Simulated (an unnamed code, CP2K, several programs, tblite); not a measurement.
Energy against volume for a 6-atom cell of FeSe2 (Pnnm) from a materials database, at fixed shape and fractional coordinates, computed by several methods (PBE and r2SCAN, where shown, with plane waves in the unnamed code); the cell shown is that of r2SCAN. With free coordinates or axes held, a curve is too stiff, and on another method's shape its minimum isn't the method's own volume. The symmetry is Pnnm (No. 58, orthorhombic); a = 4.783 Å, b = 5.759 Å, c = 3.583 Å in the conventional setting, 16.45 Å³ an atom. Fe has 6 Se at 2.36–2.38 Å; Se has 3 Fe at 2.36–2.38 Å and 1 Se at 2.53 Å. Spin-unpolarised throughout; all numbers are computed. Energies count from each curve's lowest point; fits are third-order Birch-Murnaghan.

```yaml
crystal:
  lattice:
    - [4.78256, 0.00000, 0.00000]
    - [0.00000, 5.75935, 0.00000]
    - [0.00000, 0.00000, 3.58294]
  atoms:
    - { symbol: Fe, position: [0.00000, 0.00000, 0.00000] }
    - { symbol: Fe, position: [0.50000, 0.50000, 0.50000] }
    - { symbol: Se, position: [0.21340, 0.36973, 0.00000] }
    - { symbol: Se, position: [0.78660, 0.63027, 0.00000] }
    - { symbol: Se, position: [0.71340, 0.13027, 0.50000] }
    - { symbol: Se, position: [0.28660, 0.86973, 0.50000] }
```

**Question.** GFN1-xTB (tblite), on the shape of the cell shown, as a cluster of 72 atoms at the zone centre, gives

| V (Å³/atom) | E (meV/atom) |
| --- | --- |
| 14.475 | 14.01 |
| 15.461 | 0.00 |
| 16.448 | 26.40 |
| 17.435 | 81.06 |
| 18.422 | 156.01 |

What equilibrium volume and bulk modulus follow?

**Answer.** V₀ = 15.26 Å³ an atom and B₀ = 107 GPa.

PBE/SZV (CP2K), on the shape of the cell shown:
```
V (Å³/atom)  E (meV/atom)
     14.475        551.77
     15.461        297.69
     16.448        136.43
     17.435         42.99
     18.422          0.00
```
The lowest point is an end point, so the minimum isn't bracketed.

**Question.** r2SCAN, on the shape of its own relaxed cell, gives
```
V (Å³/atom)  E (meV/atom)
     15.461         26.19
     15.955          6.19
     16.448          0.00
     16.942          5.44
     17.435         20.66
```
What equilibrium volume and bulk modulus follow?

**Answer.** V₀ = 16.45 Å³ an atom and B₀ = 125 GPa.

GFN2-xTB (tblite), on the shape of the cell shown, as a cluster of 72 atoms at the zone centre:
```csv
V (Å³/atom),E (meV/atom)
14.475,0.00
15.461,118.81
16.448,233.90
17.435,430.27
18.422,573.55
```
The lowest point is an end point, so the minimum isn't bracketed.

light PBE (260 eV, its own mesh), on the shape of the cell shown:

| V (Å³/atom) | E (meV/atom) |
| --- | --- |
| 15.132 | 82.17 |
| 15.790 | 44.28 |
| 16.448 | 0.00 |
| 17.106 | 3.72 |
| 17.764 | 32.16 |
| 18.422 | 49.36 |

The points scatter about a smooth fit, as a low cutoff and a light mesh can make them, so no fit is quoted.

Wall-clock times, where recorded: PBE single point in the unnamed code (6 runs, 6 atoms), 1.1 to 1.6 s each on 2 threads; r2SCAN single point in the unnamed code (5 runs, 6 atoms), 13 to 15 s each on 2 threads. They ran on Arm Neoverse V2. The times give a sense of scale, and aren't a controlled comparison. The hosts were shared, and the unnamed code was a development build.
